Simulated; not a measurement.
# TlF: single points about a listed cell

Aim: see how energy, forces, stress and gap of TlF answer to further strains and shifts, swapped elements, distortions that keep the symmetry. Nothing is relaxed unless a step says so.

Method: DFT PBE, scalar-relativistic, plane waves, PAW.

2 further runs of the same task are left out: 1 that didn't finish, 1 set aside as unsound or not needed.

### 1 The system as given

It takes space group Fmmm (No. 69, orthorhombic). Conventional cell: a = 5.180 Å, b = 5.495 Å, c = 6.080 Å, α = 90.00°, β = 90.00°, γ = 90.00°. Tl (site symmetry mmm) has 4 F at 2.59 to 2.75 Å as nearest neighbours. Around F (site symmetry mmm) lie 4 Tl at 2.59 to 2.75 Å.

As a file:

```cif
data_structure
_symmetry_space_group_name_H-M 'Fmmm'
_symmetry_Int_Tables_number 69
_cell_length_a 5.1800
_cell_length_b 5.4950
_cell_length_c 6.0800
_cell_angle_alpha 90.000
_cell_angle_beta 90.000
_cell_angle_gamma 90.000
_cell_volume 173.06
loop_
_atom_site_label
_atom_site_type_symbol
_atom_site_symmetry_multiplicity
_atom_site_Wyckoff_symbol
_atom_site_fract_x
_atom_site_fract_y
_atom_site_fract_z
_atom_site_occupancy
Tl1 Tl 4 a 0.00000 0.00000 0.00000 1
F1 F 4 b 0.50000 0.00000 0.00000 1
```

The structure comes from the Crystallography Open Database.

### 2 A distortion of lower symmetry

Against the listed cell: strain xx, yy, zz, yz, xz, xy = +8.5, -2.8, +1.8, +0.0, +0.0, +0.0 %; atoms moved by 0.15 Å root mean square, at most 0.15 Å.

input.yaml reads:

```yaml
crystal:
  lattice:
    - [0.0, 2.6702403, 3.094112]
    - [2.8097356, 0.0, 3.094112]
    - [2.8097356, 2.6702403, 0.0]
  atoms:
    - { symbol: Tl, position: [-0.028957529, 0.028957529, 0.028957529] }
    - { symbol: F, position: [0.528957529, 0.471042471, 0.471042471] }
basis:
  ecutwfc: 420
kpoints:
  mp_grid: { grid: [8, 8, 8] }
hamiltonian:
  xc: pbe
scf:
  occupations: { method: gaussian, width: 0.02 }
output:
  forces: true
  stress: true
  eigenvalues: true
```

The run is started by

```bash
> dft run input.yaml --threads 1 --pin off --max-ram 1331MiB --backend cpu --events-out ev --progress --plain --runs-dir out
```

Log (excerpt; [...] marks lines left out):

```text
Warning: RAYON_NUM_THREADS=1 ignored (pool sized by the plan → 1); use --threads N
[...]
Pseudopotentials: kind: paw
Pseudopotential: Tl, paw, valence charge 13, recommended cutoff 420 eV (normal), Tl.paw
Pseudopotential: F, paw, valence charge 7, recommended cutoff 420 eV (normal), F.paw
Functional definition: PBE
[...]
Crystal: 2 atoms, lattice volume = 46.428 Å³
Basis set: ecut = 420 eV, 911 PW (Γ), exchange–correlation on 60×60×54 points (8 copies of the dense FFT grid, shifted against one another)
Bands: 14, of which v1, the nominal top of the filled ones, is band 10 counted from 1 (9 counted from 0)
Symmetry: 4 space group operations
Space group: Fmm2 (ITA 42), of the structure as read, at distance tolerance 3.6e-5 Å
k-points: 95 of 512 (time reversal used)
[...]
SCF iter   1: F=—  HF=-12253.074970 eV  |F-HF|=—  |Δ(HF+E_count)|=         —  Δρ=1.41e-3  dr2=3.16e-4  ethr=1.77e-3  ⟨swp⟩=6.1  Hψ=7169  notcnv=0
[...]
SCF iter   6: F=-12253.074562 eV  HF=-12253.074562 eV  |F-HF|=1.19e-8  |Δ(HF+E_count)|=   2.38e-7  Δρ=4.56e-6  dr2=5.16e-9  ethr=3.54e-10  ⟨swp⟩=2.0  Hψ=4489  notcnv=0
[...]
SCF converged after 6 iterations
Free energy (F): -12253.074562 eV
[...]
E sigma→0 (E₀):  -12253.074562 eV
Fermi energy:    5.819370 eV
[...]
--- Forces (eV/Å), atoms counted from 1 ---
  atom   1  Tl    -0.18668081     0.00000000     0.00000000
  atom   2  F      0.18667766     0.00000000     0.00000000
[...]
--- Stress (GPa, compression-positive) ---
        2.959772       0.000000       0.000000
        0.000000       3.095726       0.000000
        0.000000       0.000000      -0.828014
  P = ⅓ Tr σ = 1.7425 GPa (17.425 kbar)
--- Band table (eV; the first three rows and the last of 95) ---
  k-point 0: bands = ["-16.2315", "-4.7332", "-4.7078", "-4.6913", "-4.6884", "-4.5647", "0.0483", "2.1875", "2.2937", "2.4596", "13.0826", "14.4784", "14.5292", "16.9878"]
[...]
```

Wall time 8.5 s (1 thread of an x86-64 CPU, shared host); peak memory 0.38 GiB.

### 3 Changing settings: occupations.method tetrahedron, chi_scale 0.1, width left out

input.yaml, as its differences from that of step 2:

```diff
@@ -15,6 +15,7 @@
 scf:
-  occupations: { method: gaussian, width: 0.02 }
+  occupations: { method: tetrahedron }
+  initial_density: { chi_scale: 0.1 }
 output:
   forces: true
+  eigenvalues: true
   stress: true
-  eigenvalues: true
```

The run is started by

```bash
> dft run input.yaml --threads 1 --pin off --max-ram 1331MiB --backend cpu --events-out ev --progress --plain --runs-dir out
```

Log (excerpt; [...] marks lines left out):

```text
Warning: output.forces, output.stress, relax.cell or npt_langevin: where a Kohn–Sham band that disperses or a degenerate level is filled in part under the method tetrahedron, the forces or the stress that this run publishes need not agree with its energy (scf.occupations.method in the [...]
Warning: RAYON_NUM_THREADS=1 ignored (pool sized by the plan → 1); use --threads N
[...]
Pseudopotentials: kind: paw
Pseudopotential: Tl, paw, valence charge 13, recommended cutoff 420 eV (normal), Tl.paw
Pseudopotential: F, paw, valence charge 7, recommended cutoff 420 eV (normal), F.paw
Functional definition: PBE
[...]
Crystal: 2 atoms, lattice volume = 46.428 Å³
Basis set: ecut = 420 eV, 911 PW (Γ), exchange–correlation on 60×60×54 points (8 copies of the dense FFT grid, shifted against one another)
Bands: 14, of which v1, the nominal top of the filled ones, is band 10 counted from 1 (9 counted from 0)
Symmetry: 4 space group operations
Space group: Fmm2 (ITA 42), of the structure as read, at distance tolerance 3.6e-5 Å
[...]
SCF iter  10: F=-12253.074562 eV  HF=-12253.074562 eV  |F-HF|=9.57e-10  |Δ(HF+E_count)|=   2.86e-8  Δρ=1.70e-6  dr2=1.18e-9  ethr=5.00e-10  ⟨swp⟩=4.0  Hψ=3952  notcnv=0
[...]
SCF converged after 10 iterations
Stability not checked: this state was not tested for a lower state beside it, because cold or Methfessel-Paxton smearing, or corrected tetrahedra, fill the levels in a way that the test cannot read (fill_not_monotonic; see scf.lower_state_search)
Free energy (F): -12253.074562 eV
[...]
E sigma→0 (E₀):  -12253.074562 eV
Fermi energy:    4.658758 eV
[...]
--- Forces (eV/Å), atoms counted from 1 ---
  atom   1  Tl    -0.18667552     0.00000000     0.00000000
  atom   2  F      0.18667407     0.00000000     0.00000000
[...]
--- Stress (GPa, compression-positive) ---
        2.959743       0.000000       0.000000
        0.000000       3.095665       0.000000
        0.000000       0.000000      -0.828054
  P = ⅓ Tr σ = 1.7425 GPa (17.425 kbar)
--- Band table (eV; the first three rows and the last of 95) ---
  k-point 0: bands = ["-16.2316", "-4.7332", "-4.7078", "-4.6913", "-4.6884", "-4.5648", "0.0482", "2.1875", "2.2937", "2.4596", "13.0826", "14.4783", "14.5292", "16.9878"]
[...]
```

Wall time 16 s (1 thread of an x86-64 CPU, shared host); peak memory 0.37 GiB.

| run | ending | energy change | pressure (GPa) | gap (eV) | force (eV/Å) | cycles | time |
| --- | --- | --- | --- | --- | --- | --- | --- |
| step 2 | converged | 0 | 1.7 | 2.32 | 0.19 | 6 | 8.5 s |
| variant | converged | 0.0 meV/atom (σ→0) | 1.7 | 2.32 | 0.19 | 10 | 16 s |

The changed input (smearing and start) leaves the energy the same to the digits printed. Cost: 10 SCF cycles against 6, 16 s against 8.5 s.

### 4 Forces of step 2

Sizes of the forces (eV/Å): Tl1 0.19, F2 0.19.

### 5 A change within the space group

Against the listed cell: strain xx, yy, zz, yz, xz, xy = -0.6, +0.6, +3.0, +0.0, +0.0, +0.0 %.

input.yaml reads:

```yaml
crystal:
  lattice:
    - [0.0, 2.76502905, 3.1320208]
    - [2.5749003, 0.0, 3.1320208]
    - [2.5749003, 2.76502905, 0.0]
  atoms:
    - { symbol: Tl, position: [0.0, 0.0, 0.0] }
    - { symbol: F, position: [0.5, 0.5, 0.5] }
basis:
  ecutwfc: 420
kpoints:
  mp_grid: { grid: [8, 8, 8] }
hamiltonian:
  xc: pbe
scf:
  occupations: { method: gaussian, width: 0.02 }
output:
  forces: true
  stress: true
  eigenvalues: true
```

The run is started by

```bash
> dft run input.yaml --threads 1 --pin off --max-ram 1331MiB --backend cpu --events-out ev --progress --plain --runs-dir out
```

Log (excerpt; [...] marks lines left out):

```text
Warning: RAYON_NUM_THREADS=1 ignored (pool sized by the plan → 1); use --threads N
[...]
Pseudopotentials: kind: paw
Pseudopotential: Tl, paw, valence charge 13, recommended cutoff 420 eV (normal), Tl.paw
Pseudopotential: F, paw, valence charge 7, recommended cutoff 420 eV (normal), F.paw
Functional definition: PBE
[...]
Crystal: 2 atoms, lattice volume = 44.598 Å³
Basis set: ecut = 420 eV, 871 PW (Γ), exchange–correlation on 60×60×54 points (8 copies of the dense FFT grid, shifted against one another)
Bands: 14, of which v1, the nominal top of the filled ones, is band 10 counted from 1 (9 counted from 0)
Symmetry: 8 space group operations
Space group: Fmmm (ITA 69), of the structure as read, at distance tolerance 3.5e-5 Å
k-points: 95 of 512
[...]
SCF iter   1: F=—  HF=-12253.028943 eV  |F-HF|=—  |Δ(HF+E_count)|=         —  Δρ=1.91e-3  dr2=3.15e-4  ethr=1.77e-3  ⟨swp⟩=6.0  Hψ=7222  notcnv=0
[...]
SCF iter   6: F=-12253.028422 eV  HF=-12253.028422 eV  |F-HF|=7.93e-10  |Δ(HF+E_count)|=   1.74e-7  Δρ=5.25e-6  dr2=1.14e-8  ethr=5.00e-10  ⟨swp⟩=5.0  Hψ=5506  notcnv=0
[...]
SCF converged after 6 iterations
Free energy (F): -12253.028422 eV
[...]
E sigma→0 (E₀):  -12253.028422 eV
Fermi energy:    6.349077 eV
[...]
--- Forces (eV/Å), atoms counted from 1 ---
  atom   1  Tl     0.00000000     0.00000000    -0.00000000
  atom   2  F      0.00000000    -0.00000000    -0.00000000
[...]
--- Stress (GPa, compression-positive) ---
        7.556709      -0.000000       0.000000
       -0.000000       2.681084       0.000000
        0.000000       0.000000      -0.550128
  P = ⅓ Tr σ = 3.2292 GPa (32.292 kbar)
--- Band table (eV; the first three rows and the last of 95) ---
  k-point 0: bands = ["-15.8663", "-4.2886", "-4.2408", "-4.2336", "-4.2248", "-4.0297", "0.4506", "2.3795", "2.6434", "2.8331", "13.6010", "15.1109", "16.0934", "17.5759"]
[...]
```

Run time: 5.1 s. Hardware: 1 thread of an x86-64 CPU, shared host; peak memory 0.37 GiB.

### 6 One element swapped, cell strained: Tl → Ga, first probe

What differs from the listed cell: Ga takes all sites of Tl, and lengths are scaled by 0.932 as a first guess of the size; strain xx, yy, zz, yz, xz, xy = +3.0, +3.0, +3.0, +0.0, +0.0, +0.0 %.

input.yaml reads:

```yaml
crystal:
  lattice:
    - [0.0, 2.6359791382, 2.9166065806]
    - [2.4848720539, 0.0, 2.9166065806]
    - [2.4848720539, 2.6359791382, 0.0]
  atoms:
    - { symbol: Ga, position: [0.0, 0.0, 0.0] }
    - { symbol: F, position: [0.5, 0.5, 0.5] }
basis:
  ecutwfc: 420
kpoints:
  mp_grid: { grid: [6, 6, 6] }
hamiltonian:
  xc: pbe
scf:
  occupations: { method: gaussian, width: 0.1 }
output:
  forces: true
  stress: true
  eigenvalues: true
```

The run is started by

```bash
> dft run input.yaml --threads 1 --pin off --max-ram 1331MiB --backend cpu --events-out ev --progress --plain --runs-dir out
```

Log (excerpt; [...] marks lines left out):

```text
[...]
SCF converged after 6 iterations
Free energy (F): -4591.403392 eV
[...]
E sigma→0 (E₀):  -4591.403392 eV
Fermi energy:    4.548472 eV
[...]
--- Forces (eV/Å), atoms counted from 1 ---
  atom   1  Ga     0.00000000     0.00000000     0.00000000
  atom   2  F      0.00000000     0.00000000    -0.00000000
[...]
--- Stress (GPa, compression-positive) ---
        0.552292       0.000000       0.000000
        0.000000      -0.456781       0.000000
        0.000000       0.000000      -1.148771
  P = ⅓ Tr σ = -0.3511 GPa (-3.511 kbar)
--- Band table (eV; the first three rows and the last of 46) ---
  k-point 0: bands = ["-18.0851", "-9.8596", "-9.8554", "-9.8548", "-9.8517", "-9.8029", "-0.8955", "0.2858", "0.5335", "0.7281", "11.0225", "12.1348", "12.9097", "15.4422"]
[...]
```

Wall time 2.5 s (1 thread of an x86-64 CPU, shared host); peak memory 0.32 GiB.

### 7 One element swapped, cell strained: Tl → Ga

input.yaml, as its differences from that of step 6:

```diff
@@ -11,3 +11,3 @@
 kpoints:
-  mp_grid: { grid: [6, 6, 6] }
+  mp_grid: { grid: [10, 10, 10] }
 hamiltonian:
@@ -15,3 +15,3 @@
 scf:
-  occupations: { method: gaussian, width: 0.1 }
+  occupations: { method: gaussian, width: 0.02 }
 output:
```

The run is started by

```bash
> dft run input.yaml --threads 1 --pin off --max-ram 1331MiB --backend cpu --events-out ev --progress --plain --runs-dir out
```

Log (excerpt; [...] marks lines left out):

```text
Warning: RAYON_NUM_THREADS=1 ignored (pool sized by the plan → 1); use --threads N
[...]
Pseudopotentials: kind: paw
Pseudopotential: Ga, paw, valence charge 13, recommended cutoff 420 eV (normal), Ga.paw
Pseudopotential: F, paw, valence charge 7, recommended cutoff 420 eV (normal), F.paw
Functional definition: PBE
[...]
Crystal: 2 atoms, lattice volume = 38.208 Å³
Basis set: ecut = 420 eV, 761 PW (Γ), exchange–correlation on 54×54×50 points (8 copies of the dense FFT grid, shifted against one another)
Bands: 14, of which v1, the nominal top of the filled ones, is band 10 counted from 1 (9 counted from 0)
Symmetry: 8 space group operations
Space group: Fmmm (ITA 69), of the structure as read, at distance tolerance 3.4e-5 Å
k-points: 171 of 1000
[...]
SCF iter   1: F=—  HF=-4591.405284 eV  |F-HF|=—  |Δ(HF+E_count)|=         —  Δρ=4.63e-3  dr2=7.03e-3  ethr=1.77e-3  ⟨swp⟩=6.0  Hψ=11933  notcnv=0
[...]
SCF iter   6: F=-4591.403567 eV  HF=-4591.403567 eV  |F-HF|=9.91e-10  |Δ(HF+E_count)|=   2.84e-7  Δρ=5.06e-6  dr2=6.19e-9  ethr=5.00e-10  ⟨swp⟩=2.4  Hψ=8873  notcnv=0
[...]
SCF converged after 6 iterations
Free energy (F): -4591.403567 eV
[...]
E sigma→0 (E₀):  -4591.403567 eV
Fermi energy:    4.548116 eV
[...]
--- Forces (eV/Å), atoms counted from 1 ---
  atom   1  Ga     0.00000000     0.00000000     0.00000000
  atom   2  F      0.00000000     0.00000000     0.00000000
[...]
--- Stress (GPa, compression-positive) ---
        0.542125       0.000000       0.000000
        0.000000      -0.468097       0.000000
        0.000000       0.000000      -1.146164
  P = ⅓ Tr σ = -0.3574 GPa (-3.574 kbar)
--- Band table (eV; the first three rows and the last of 171) ---
  k-point 0: bands = ["-18.0862", "-9.8595", "-9.8552", "-9.8547", "-9.8516", "-9.8027", "-0.8956", "0.2848", "0.5324", "0.7271", "11.0226", "12.1348", "12.9097", "15.4420"]
[...]
```

Run time: 9.2 s. Hardware: 1 thread of an x86-64 CPU, shared host; peak memory 0.39 GiB.

### 8 Changed: mp_grid.grid [5, 5, 5]

input.yaml, as its differences from that of step 7:

```diff
@@ -11,3 +11,3 @@
 kpoints:
-  mp_grid: { grid: [10, 10, 10] }
+  mp_grid: { grid: [5, 5, 5] }
 hamiltonian:
@@ -18,3 +18,3 @@
   forces: true
+  eigenvalues: true
   stress: true
-  eigenvalues: true
```

The run is started by

```bash
> dft run input.yaml --threads 1 --pin off --max-ram 1331MiB --backend cpu --events-out ev --progress --plain --runs-dir out
```

Log (excerpt; [...] marks lines left out):

```text
Warning: RAYON_NUM_THREADS=1 ignored (pool sized by the plan → 1); use --threads N
[...]
Pseudopotentials: kind: paw
Pseudopotential: Ga, paw, valence charge 13, recommended cutoff 420 eV (normal), Ga.paw
Pseudopotential: F, paw, valence charge 7, recommended cutoff 420 eV (normal), F.paw
Functional definition: PBE
[...]
Crystal: 2 atoms, lattice volume = 38.208 Å³
Basis set: ecut = 420 eV, 761 PW (Γ), exchange–correlation on 54×54×50 points (8 copies of the dense FFT grid, shifted against one another)
Bands: 14, of which v1, the nominal top of the filled ones, is band 10 counted from 1 (9 counted from 0)
Symmetry: 8 space group operations
Space group: Fmmm (ITA 69), of the structure as read, at distance tolerance 3.4e-5 Å
k-points: 27 of 125
[...]
SCF iter   1: F=—  HF=-4591.406178 eV  |F-HF|=—  |Δ(HF+E_count)|=         —  Δρ=4.54e-3  dr2=6.73e-3  ethr=1.77e-3  ⟨swp⟩=6.0  Hψ=1874  notcnv=0
[...]
SCF iter   6: F=-4591.404542 eV  HF=-4591.404542 eV  |F-HF|=2.71e-9  |Δ(HF+E_count)|=   4.97e-7  Δρ=3.46e-6  dr2=2.04e-9  ethr=5.00e-10  ⟨swp⟩=2.6  Hψ=1437  notcnv=0
[...]
SCF converged after 6 iterations
Free energy (F): -4591.404542 eV
[...]
E sigma→0 (E₀):  -4591.404542 eV
Fermi energy:    4.824361 eV
[...]
--- Forces (eV/Å), atoms counted from 1 ---
  atom   1  Ga     0.00000000     0.00000000     0.00000000
  atom   2  F      0.00000000     0.00000000    -0.00000000
[...]
--- Stress (GPa, compression-positive) ---
        0.525465       0.000000       0.000000
        0.000000      -0.491433       0.000000
        0.000000       0.000000      -1.129161
  P = ⅓ Tr σ = -0.3650 GPa (-3.650 kbar)
--- Band table (eV; the first three rows and the last of 27) ---
  k-point 0: bands = ["-18.0889", "-9.8587", "-9.8543", "-9.8539", "-9.8508", "-9.8018", "-0.8954", "0.2823", "0.5299", "0.7247", "11.0229", "12.1351", "12.9097", "15.4417"]
[...]
```

It took 2.1 s on 1 thread of an x86-64 CPU, shared host; peak memory 0.3 GiB.

| run | ending | energy change | pressure (GPa) | gap (eV) | force (eV/Å) | cycles | time |
| --- | --- | --- | --- | --- | --- | --- | --- |
| step 7 | converged | 0 | -0.4 | 1.51 | 0.00 | 6 | 9.2 s |
| variant | converged | -0.5 meV/atom | -0.4 | 2.49 | 0.00 | 6 | 2.1 s |

Changing the k-point mesh moves the energy by -0.5 meV/atom, and the gap on the mesh goes from 1.51 to 2.49 eV. Sampling errors of the energy have no fixed sign. A gap read on a mesh depends on which points the mesh holds, and a coarse mesh shifts the density too. Cost: 2.1 s against 9.2 s.

### 9 Summary of results

```
step                                         case  energy (meV/atom)  pressure (GPa)  largest force (eV/Å)  gap on the mesh (eV)
   2               a distortion of lower symmetry               +0.0             1.7                  0.19                  2.32
   5              a change within the space group              +23.1             3.2                  0.00                  1.99
   7  one element swapped, cell strained: Tl → Ga                n/a            -0.4                  0.00                  1.51
```

Energies are counted from step 2, with the smearing taken to zero. Other atoms or functionals have another zero of energy (n/a). 

**Reading.** Among the distorted cells of the listed formula and level the largest force, 0.19 eV/Å, comes in step 2, shared by 2 atoms. Among the distorted cells of the listed formula and level the gap runs from 1.99 eV to 2.32 eV. These runs have no spin-orbit coupling; with Tl it would split and shift bands.

These are semilocal Kohn-Sham gaps, which aren't the measured quantity. Such gaps usually fall short of the measured ones; spin-orbit coupling, left out here, narrows gaps with Tl, so the two errors partly cancel.
